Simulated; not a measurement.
## Hf2AlSi: band structure with r2SCAN

Crystal: Hf2AlSi.

```xyz
4
Lattice="3.8277 0.0000 0.0000 0.0000 1.8901 5.0427 0.0000 -1.8901 5.0427" Properties=species:S:1:pos:R:3 pbc="T T T"
Hf    0.0000    0.0000    1.4792
Hf    1.9138    0.0000    8.6111
Si    0.0000    0.0000    4.2477
Al    1.9138    0.0000    5.8327
```

The cell comes from a database or a generator and needn't be the stable form of this composition.

```
Program             : unnamed code
Task                : band structure
Functional          : r2SCAN
Potentials or basis : all-electron LAPW, scalar-relativistic
Cutoff              : 196 eV (chosen from the basis error)
Basis error allowed : 0.002 eV/atom
k mesh              : 7 × 8 × 8
Occupations         : fermi-dirac, width 0.05 eV
Spin                : no spin polarisation
```

```
Pressure                : -2.0 GPa
Largest force           : 0.065 eV/Å
Band gap along the path : none (metal or under the smearing width)
```

Forces on the atoms (eV/Å):
```
Hf   0.000  0.000  0.065
Hf   0.000  0.000 -0.020
Si   0.000  0.000  0.002
Al   0.000  0.000 -0.048
```

Stress tensor (GPa, compression positive):
```
-2.12  0.00  0.00
 0.00 -2.02  0.00
 0.00  0.00 -1.82
```

Levels at the corners of the path, in eV from the Fermi level:
```
point  band 44  band 45  band 46  band 47  band 48  band 49  band 50  band 51
    Γ    -1.99    -1.55    -1.50    -0.24     1.11     1.35     1.90     2.45
    X    -2.60    -2.39    -1.55    -0.21     0.06     0.98     1.57     2.93
    S    -3.33    -2.55    -1.59    -0.45     0.02     1.31     1.76     3.37
    R    -3.19    -3.03    -2.16    -1.14    -1.11     3.20     3.30     3.77
    A    -3.57    -2.83    -2.04    -1.03    -0.89     2.68     2.97     3.88
    Z    -2.81    -2.12    -2.07    -1.41    -1.06     3.61     3.62     3.72
    Γ    -1.99    -1.55    -1.50    -0.24     1.11     1.35     1.90     2.45
    Y    -1.89    -1.79    -1.15    -0.88     1.23     1.67     1.76     2.15
```

Wall time 94 s on 2 threads of Arm Neoverse V2, on a shared host, peak memory 0.77 GiB.

Caveat: spin-orbit coupling is left out, which moves the levels of the heavy elements.
